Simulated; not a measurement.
Crystal: MnAu4.

```
Au Mn
1.0
    -3.26528    3.26528    2.00106
     3.26528   -3.26528    2.00106
     3.26528    3.26528   -2.00106
Au Mn
4 1
Cartesian
  1.3362 3.9284 0.0000
  0.6631 1.9290 2.0011
  2.6021 1.3362 0.0000
  1.9290 -0.6631 2.0011
  0.0000 0.0000 0.0000
```

The cell is a database's computed one.

- Program: an electronic-structure code
- Task: relaxation of cell and atoms
- Functional: PBE
- Dispersion: D3(BJ)
- Potentials or basis: built-in PAW
- Cutoff: 420 eV (not typed: the program's choice for these potentials)
- k mesh: 8 × 8 × 8
- Occupations: fermi-dirac, width 0.05 eV
- Spin: collinear spin, ferromagnetic start
- Starting moments: [0.0, 0.0, 0.0, 0.0, 4.0] μB

At the start: volume 17.07 Å³/atom.

Where does the relaxation end?

It ends after 4 steps and the volume is 16.64 Å³/atom (-2.5 %); space group I4/m (No. 87, to 0.05 Å); moment 4.10 μB per cell.

Step by step:
```tsv
step	energy change (eV)	largest force (eV/Å)	volume (Å³)
1	0.0000	0.0399	85.34
2	-0.0248	0.0121	83.42
3	-0.0252	0.0026	83.20
4	-0.0243	0.0027	83.20
```

Final structure:
```
Au Mn
1.0
    -3.23842    3.23842    1.98343
     3.23842   -3.23842    1.98343
     3.23842    3.23842   -1.98343
Au Mn
4 1
Direct
  0.60148 0.20504 0.80652
  0.79496 0.60148 0.39644
  0.20504 0.39852 0.60356
  0.39852 0.79496 0.19348
  0.00000 0.00000 0.00000
```

Caveat: the plane-wave basis is chosen anew once the cell has moved, so the energies of steps on either side of that aren't comparable; pairwise dispersion overbinds metals, which lowers pressure and volume.

Run time: the PBE+D3(BJ) cell relaxation behind this (5 atoms in its input) took 40 s of wall time on 2 threads of AMD EPYC 9R45 (Zen 5), with a peak memory of 0.85 GiB. The command was `dft run input.yaml --threads 2 --pin off --max-ram 5632MiB --backend cpu --events-out ev --progress --plain --runs-dir out`. The host was shared, so the time is rough. The program was a development build.
